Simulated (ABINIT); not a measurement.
# SiO2 (P4_2/mnm) in ABINIT: single point with PBE

Aim: the single point of SiO2 with PBE.

All numbers are computed with ABINIT 10.8.3 (patched build); they aren't measurements. Logs are shortened: lines on timing, memory, paths and dates and some standing lists are left out, and cuts for length are marked. The log counts tension as positive stress, the text compression.

## (1) Starting point

It takes space group P4_2/mnm (No. 136, tetragonal). The conventional cell has a = 4.233 Å, b = 4.233 Å, c = 2.693 Å, α = 90.00°, β = 90.00°, γ = 90.00°. Si (site symmetry mmm) has 6 O at 1.78 to 1.84 Å as nearest neighbours. Around O (site symmetry m2m) lie 3 Si at 1.78 to 1.84 Å.

The cell comes from a database or a generator and needn't be the stable form of this composition.

## (2) Single point, PBE

File run.abi:

```
# Pseudopotentials
pp_dirpath "./"
pseudos "Si_ONCV_PBE-1.2.upf, O_ONCV_PBE-1.2.upf"

# Structure
acell 4.233169 4.233169 2.693495 Angstrom
rprim
     1.0000000000     0.0000000000     0.0000000000
     0.0000000000     1.0000000000     0.0000000000
     0.0000000000     0.0000000000     1.0000000000
ntypat 2
znucl 14 8
natom 6
typat 1 1 2 2 2 2
xred
     0.0000000000     0.0000000000     0.0000000000
     0.5000000000     0.5000000000     0.5000000000
     0.8068390000     0.1931610000     0.5000000000
     0.3068390000     0.3068390000     0.0000000000
     0.1931610000     0.8068390000     0.5000000000
     0.6931610000     0.6931610000     0.0000000000

# Plane-wave basis
ecut 40.0

# k points
kptopt 1
ngkpt 4 4 8
nshiftk 1
shiftk 0.0 0.0 0.0

# Exchange and correlation
ixc 11

# Bands and occupations
nband 20
occopt 3
tsmear 0.05 eV

# SCF cycle
nstep 100
tolvrs 1.0e-10

# Output
iomode 3
prtwf 0
prteig 0
prtebands 0
enunit 2
prtden 1
prtvha 1
prtvclmb 1
prtpot 1
prtelf 1
```

Potentials or basis: SG15 NC PBE v1.2.

Run with:

```
$ mpirun --bind-to none -np 4 abinit run.abi > log 2>&1
```

run.abo:

```text
.Version 10.8.3 of ABINIT
 Symmetries : space group P4_2/m n m (#136); Bravais tP (primitive tetrag.)
================================================================================
 Values of the parameters that define the memory need of the present run
     intxc =       0    ionmov =       0      iscf =       7    lmnmax =       4
     lnmax =       4     mgfft =      48  mpssoang =       2    mqgrid =    3001
     natom =       6  nloc_mem =       1    nspden =       1   nspinor =       1
    nsppol =       1      nsym =      16    n1xccc =       0    ntypat =       2
    occopt =       3   xclevel =       2
       mpw =        3962          nfft =       69120          nkpt =          30
================================================================================
================================================================================

--------------------------------------------------------------------------------
------------- Echo of variables that govern the present computation ------------
--------------------------------------------------------------------------------
 -outvars: echo values of preprocessed input variables --------
            acell      7.9995300547E+00  7.9995300547E+00  5.0899678715E+00 Bohr
              amu      2.80855000E+01  1.59994000E+01
             ecut      4.00000000E+01 Hartree
           enunit           2
              ixc          11
         kptrlatt        4    0    0      0    4    0      0    0    8
          kptrlen      3.19981202E+01
            natom           6
            nband          20
            ngfft          48      48      30
             nkpt          30
            nstep         100
             nsym          16
           ntypat           2
           occopt           3
        prtebands           0
           prteig           0
           prtelf           1
           prtpot           1
         prtvclmb           1
           prtvha           1
            prtwf           0
          spgroup         136
           tolvrs      1.00000000E-10
           tsmear      1.83746611E-03 Hartree
            typat      1  1  2  2  2  2
           xangst      0.0000000000E+00  0.0000000000E+00  0.0000000000E+00
                       2.1165845000E+00  2.1165845000E+00  1.3467475000E+00
                       3.4154858428E+00  8.1768315721E-01  1.3467475000E+00
                       1.2989013428E+00  1.2989013428E+00  0.0000000000E+00
                       8.1768315721E-01  3.4154858428E+00  1.3467475000E+00
                       2.9342676572E+00  2.9342676572E+00  0.0000000000E+00
            xcart      0.0000000000E+00  0.0000000000E+00  0.0000000000E+00
                       3.9997650273E+00  3.9997650273E+00  2.5449839358E+00
                       6.4543328298E+00  1.5451972249E+00  2.5449839358E+00
                       2.4545678024E+00  2.4545678024E+00  0.0000000000E+00
                       1.5451972249E+00  6.4543328298E+00  2.5449839358E+00
                       5.5449622522E+00  5.5449622522E+00  0.0000000000E+00
             xred      0.0000000000E+00  0.0000000000E+00  0.0000000000E+00
                       5.0000000000E-01  5.0000000000E-01  5.0000000000E-01
                       8.0683900000E-01  1.9316100000E-01  5.0000000000E-01
                       3.0683900000E-01  3.0683900000E-01  0.0000000000E+00
                       1.9316100000E-01  8.0683900000E-01  5.0000000000E-01
                       6.9316100000E-01  6.9316100000E-01  0.0000000000E+00
            znucl       14.00000    8.00000

================================================================================

 chkinp: Checking input parameters for consistency.

================================================================================
== DATASET  1 ==================================================================

--- !DatasetInfo
iteration_state: {dtset: 1, }
dimensions: {natom: 6, nkpt: 30, mband: 20, nsppol: 1, nspinor: 1, nspden: 1, mpw: 3962, }
cutoff_energies: {ecut:  40.0, pawecutdg:  -1.0, }
electrons: {nelect:   3.20000000E+01, charge:   0.00000000E+00, occopt:   3.00000000E+00, tsmear:   1.83746611E-03, }
meta: {optdriver: 0, ionmov: 0, optcell: 0, iscf: 7, paral_kgb: 0, }
...

 Exchange-correlation functional for the present dataset will be:
  GGA: Perdew-Burke-Ernzerhof functional - ixc=11
  J.P.Perdew, K.Burke, M.Ernzerhof, PRL 77, 3865 (1996)

 Real(R)+Recip(G) space primitive vectors, cartesian coordinates (Bohr,Bohr^-1):
 R(1)=  7.9995301  0.0000000  0.0000000  G(1)=  0.1250073  0.0000000  0.0000000
 R(2)=  0.0000000  7.9995301  0.0000000  G(2)=  0.0000000  0.1250073  0.0000000
 R(3)=  0.0000000  0.0000000  5.0899679  G(3)=  0.0000000  0.0000000  0.1964649
 Unit cell volume ucvol=  3.2571967E+02 bohr^3
[... 97 lines left out ...]
    2        2.00000          1.97763421
    3        2.00000          6.53064639
    4        2.00000          6.53064639
    5        2.00000          6.53064639
    6        2.00000          6.53064639
================================================================================

 ----iterations are completed or convergence reached----

 Mean square residual over all n,k,spin=   11.504E-07; max=  28.230E-05
 reduced coordinates (array xred) for    6 atoms
       0.000000000000      0.000000000000      0.000000000000
       0.500000000000      0.500000000000      0.500000000000
       0.806839000000      0.193161000000      0.500000000000
       0.306839000000      0.306839000000      0.000000000000
       0.193161000000      0.806839000000      0.500000000000
       0.693161000000      0.693161000000      0.000000000000
 rms dE/dt=  5.1914E-03; max dE/dt=  7.7871E-03; dE/dt below (all hartree)
    1       0.000000000000      0.000000000000      0.000000000000
    2       0.000000000000      0.000000000000      0.000000000000
    3       0.007787053362     -0.007787053362      0.000000000000
    4       0.007787053362      0.007787053362      0.000000000000
    5      -0.007787053362      0.007787053362      0.000000000000
    6      -0.007787053362     -0.007787053362      0.000000000000

 cartesian coordinates (angstrom) at end:
    1      0.00000000000000     0.00000000000000     0.00000000000000
    2      2.11658450000000     2.11658450000000     1.34674750000000
    3      3.41548584279100     0.81768315720900     1.34674750000000
    4      1.29890134279100     1.29890134279100     0.00000000000000
    5      0.81768315720900     3.41548584279100     1.34674750000000
    6      2.93426765720900     2.93426765720900     0.00000000000000

 cartesian forces (hartree/bohr) at end:
    1      0.00000000000000     0.00000000000000    -0.00000000000000
    2      0.00000000000000     0.00000000000000    -0.00000000000000
    3     -0.00097343885315     0.00097343885315    -0.00000000000000
    4     -0.00097343885315    -0.00097343885315    -0.00000000000000
    5      0.00097343885315    -0.00097343885315    -0.00000000000000
    6      0.00097343885315     0.00097343885315    -0.00000000000000
 frms,max,avg= 6.4895924E-04 9.7343885E-04   0.000E+00  0.000E+00  0.000E+00 h/b

 cartesian forces (eV/Angstrom) at end:
    1      0.00000000000000     0.00000000000000    -0.00000000000000
    2      0.00000000000000     0.00000000000000    -0.00000000000000
    3     -0.05005623842446     0.05005623842446    -0.00000000000000
    4     -0.05005623842446    -0.05005623842446    -0.00000000000000
    5      0.05005623842446    -0.05005623842446    -0.00000000000000
    6      0.05005623842446     0.05005623842446    -0.00000000000000
 frms,max,avg= 3.3370826E-02 5.0056238E-02   0.000E+00  0.000E+00  0.000E+00 e/A
 length scales=  7.999530054683  7.999530054683  5.089967871502 bohr
              =  4.233169000000  4.233169000000  2.693495000000 angstroms
 Fermi (or HOMO) energy (hartree) =   0.43055   Average Vxc (hartree)=  -0.42981
 Eigenvalues (hartree) for nkpt=  30  k points:
 kpt#   1, nband= 20, wtk=  0.00781, kpt=  0.0000  0.0000  0.0000 (reduced coord)
  -0.46124   -0.33402   -0.33402   -0.32812   -0.03616    0.12512    0.12512    0.13493
   0.16164    0.16990    0.24034    0.24034    0.26094    0.32088    0.32088    0.35217
   0.54027    0.59644    0.65985    0.65985
      occupation numbers for kpt#   1
   2.00000    2.00000    2.00000    2.00000    2.00000    2.00000    2.00000    2.00000
   2.00000    2.00000    2.00000    2.00000    2.00000    2.00000    2.00000    2.00000
   0.00000    0.00000    0.00000    0.00000
 prteigrs : prtvol=0 or 1, do not print more k-points.

 Fermi (or HOMO) energy (eV) =  11.71585   Average Vxc (eV)= -11.69564
 Eigenvalues (   eV  ) for nkpt=  30  k points:
 kpt#   1, nband= 20, wtk=  0.00781, kpt=  0.0000  0.0000  0.0000 (reduced coord)
 -12.55097   -9.08914   -9.08914   -8.92871   -0.98385    3.40480    3.40480    3.67155
   4.39842    4.62328    6.54007    6.54007    7.10061    8.73165    8.73165    9.58298
  14.70157   16.22989   17.95532   17.95532
 prteigrs : prtvol=0 or 1, do not print more k-points.

--- !EnergyTerms
iteration_state     : {dtset: 1, }
comment             : Components of total free energy in Hartree
kinetic             :  4.97994889787885E+01
hartree             :  1.60190502424564E+01
xc                  : -1.69828664633363E+01
Ewald energy        : -6.31235862076960E+01
psp_core            :  4.85313085595237E-01
local_psp           : -5.64693199293335E+01
non_local_psp       : -1.79057868821955E+00
internal            : -7.20624989817452E+01
'-kT*entropy'       :  2.50654162397077E-15
total_energy        : -7.20624989817452E+01
total_energy_eV     : -1.96092049364288E+03
band_energy         :  1.48799087638593E+00
...

 Cartesian components of stress tensor (hartree/bohr^3)
  sigma(1 1)= -1.82901880E-05  sigma(3 2)=  0.00000000E+00
  sigma(2 2)= -1.82901880E-05  sigma(3 1)=  0.00000000E+00
  sigma(3 3)= -2.87245023E-05  sigma(2 1)=  0.00000000E+00

-Cartesian components of stress tensor (GPa)         [Pressure=  6.4045E-01 GPa]
- sigma(1 1)= -5.38115908E-01  sigma(3 2)=  0.00000000E+00
- sigma(2 2)= -5.38115908E-01  sigma(3 1)=  0.00000000E+00
- sigma(3 3)= -8.45104035E-01  sigma(2 1)=  0.00000000E+00

== END DATASET(S) ==============================================================
================================================================================

 -outvars: echo values of variables after computation  --------
            acell      7.9995300547E+00  7.9995300547E+00  5.0899678715E+00 Bohr
           etotal     -7.2062498982E+01
            fcart      3.6140072416E-20  3.6140072416E-20 -0.0000000000E+00
                       3.6140072416E-20  3.6140072416E-20 -0.0000000000E+00
                      -9.7343885315E-04  9.7343885315E-04 -0.0000000000E+00
                      -9.7343885315E-04 -9.7343885315E-04 -0.0000000000E+00
                       9.7343885315E-04 -9.7343885315E-04 -0.0000000000E+00
                       9.7343885315E-04  9.7343885315E-04 -0.0000000000E+00
           strten     -1.8290187962E-05 -1.8290187962E-05 -2.8724502301E-05
                       0.0000000000E+00  0.0000000000E+00  0.0000000000E+00
           xangst      0.0000000000E+00  0.0000000000E+00  0.0000000000E+00
                       2.1165845000E+00  2.1165845000E+00  1.3467475000E+00
                       3.4154858428E+00  8.1768315721E-01  1.3467475000E+00
                       1.2989013428E+00  1.2989013428E+00  0.0000000000E+00
                       8.1768315721E-01  3.4154858428E+00  1.3467475000E+00
                       2.9342676572E+00  2.9342676572E+00  0.0000000000E+00
             xred      0.0000000000E+00  0.0000000000E+00  0.0000000000E+00
                       5.0000000000E-01  5.0000000000E-01  5.0000000000E-01
                       8.0683900000E-01  1.9316100000E-01  5.0000000000E-01
                       3.0683900000E-01  3.0683900000E-01  0.0000000000E+00
                       1.9316100000E-01  8.0683900000E-01  5.0000000000E-01
                       6.9316100000E-01  6.9316100000E-01  0.0000000000E+00
 Calculation completed.
```

Run time: 17 s. Hardware: 4 MPI ranks of Arm Neoverse V1, shared host; peak memory 0.32 GiB.

Results:

```
Free energy                                           : -1960.9205 eV
Pressure                                              : 0.6 GPa
Largest force                                         : 0.071 eV/Å
Band gap on the k mesh                                : 5.12 eV, direct
Valence electrons inside the program's atomic spheres : Si 1.98; O 6.53
```

Forces in eV/Å, atoms in the order of the input:
```
Si   0.000  0.000  0.000
Si   0.000  0.000  0.000
O   -0.050  0.050  0.000
O   -0.050 -0.050  0.000
O    0.050 -0.050  0.000
O    0.050  0.050  0.000
```

A hybrid or GW would open this gap; PBE tends to underestimate it.
